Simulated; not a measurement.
SnS, space group Cmcm, a Delta-SCF excitation

Computed with an electronic-structure code through its Python package.

The cells in order, each with its output:

```python
import warnings

import dft as az
```

```python
FUNCTIONAL = "pbesol"
MESH = (1, 1, 1)
FILLING = "fermi_dirac"
SIGMA = 0.01
N_EMPTY = 6
```

```python
warnings.simplefilter("ignore", az.DeckWarning)

structure = (
    az.Lattice.of([2.074, -5.74, 0.0], [2.074, 5.74, 0.0], [0.0, 0.0, 4.177])
    .atom("Sn", [0.88, 0.12, 0.25])
    .atom("Sn", [0.12, 0.88, 0.75])
    .atom("S", [0.651, 0.349, 0.25])
    .atom("S", [0.349, 0.651, 0.75])
)

ground = structure.calculation()
ground = ground.functional(FUNCTIONAL)
ground = ground.kpoints(*MESH)
ground = ground.occupations(FILLING, width=SIGMA).scf(extra_bands=N_EMPTY)
ground = ground.band_table()
excited = ground.excitation(hole_k=0, hole_band="v1", hole_track="overlap", particle_k=0, particle_band="c1", particle_track="overlap")
low, high = ground.run(threads=1).report, excited.run(threads=1).report
share = low["kweights"][0]
top = round(low["n_electrons"] / 2)
print("Kohn-Sham gap at the first k-point:", round(low["eigenvalues_ev"][0][top] - low["eigenvalues_ev"][0][top - 1], 3), "eV")
print("energy difference per cell:", round(high["lagrangian_ev"] - low["lagrangian_ev"], 4), "eV; weight of the point", round(share, 4))
print("per electron moved:", round((high["lagrangian_ev"] - low["lagrangian_ev"]) / share, 3), "eV")
```

    RunWarning: ΔSCF particle (k=0): cluster selection [20, 21, 22], counted from 0, overshoots the anchor rank 1 — it holds more bands than the level has, and the excitation is spread over them until it fits. The followed level could not be told apart from these bands; if that still stands when the run converges, tighten `scf.convergence`, and if the bands are degenerate the excitation is not [...]
    Kohn-Sham gap at the first k-point: 4.165 eV
    energy difference per cell: 4.3682 eV; weight of the point 1.0
    per electron moved: 4.368 eV

Caveats:
- Semilocal gaps usually lie well under measured ones.
- The computed bands are complete only to about 3.9 eV above the Fermi level.
- The k-point mesh is coarse, and energy and stress weren't tested for convergence.
- Of the deposited cell: it was measured well above room temperature.
- This is a high-temperature or high-pressure form, not the ambient phase.
- The structure is a deposited one; some such entries were measured under pressure or heat, so a shift against it needn't be the functional's error alone.
- Gaps and levels are Kohn-Sham values on a finite set of k-points, without spin-orbit coupling.
- Warnings are shown shortened and without file and line.
- One k-point of a small cell stands for a dense array of excitations, so this isn't the optical gap of the solid.
- The script silences the warnings on its input, which a real study should read.
- Finished in 2.2 s on 1 thread of Arm Neoverse V1, on a shared host, peak memory 0.36 GiB.

(Lines on the test bed's own set-up are left out of the output.)
